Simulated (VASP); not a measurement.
A run of VASP 6.6.1 is set up as follows.

INCAR

```
ALGO = Normal
EDIFF = 1E-7
ENCUT = 520
GGA = PE
ISIF = 2
ISMEAR = -1
LASPH = T
LCHARG = F
LREAL = F
LWAVE = F
NBANDS = 41
NELM = 100
PREC = Accurate
SIGMA = 0.05
```

File KPOINTS:

```
k-points
0
Gamma
  10 10 10
```

POSCAR

```
Nb4C3
1.0
    1.5809190559      0.9127440425     10.2710388550
   -1.5809190559      0.9127440425     10.2710388550
    0.0000000000     -1.8254880850     10.2710388550
Nb C
4 3
Direct
    0.8754234300      0.8754234300      0.8754234300
    0.1245765700      0.1245765700      0.1245765700
    0.6228204500      0.6228204500      0.6228204500
    0.3771795500      0.3771795500      0.3771795500
    0.7527016100      0.7527016100      0.7527016100
    0.0000000000      0.0000000000      0.0000000000
    0.2472983900      0.2472983900      0.2472983900
```

Potentials or basis: VASP PAW PBE potentials, release 64 (Nb_sv, C).

The run is started by

```console
$ cat potpaw_PBE.64/Nb_sv/POTCAR potpaw_PBE.64/C/POTCAR > POTCAR
$ mpirun -np 1 vasp_std > vasp.out
```

Problem. Estimate the pressure.

Solution. -3.9 GPa.

Problem. Predict the largest force.

Solution. 0.281 eV/Å.

Problem. What does it give for the band gap on the k mesh?

Solution. None (metal or under the smearing width).

Stress tensor (GPa, compression positive):
```
-3.97  0.00  0.00
 0.00 -3.97  0.00
 0.00  0.00 -3.82
```

Timing: the PBE single point behind this (7 atoms in its input) took 65 min on one MPI rank of Intel Xeon Platinum 8488C (Sapphire Rapids). The host was shared with other jobs.
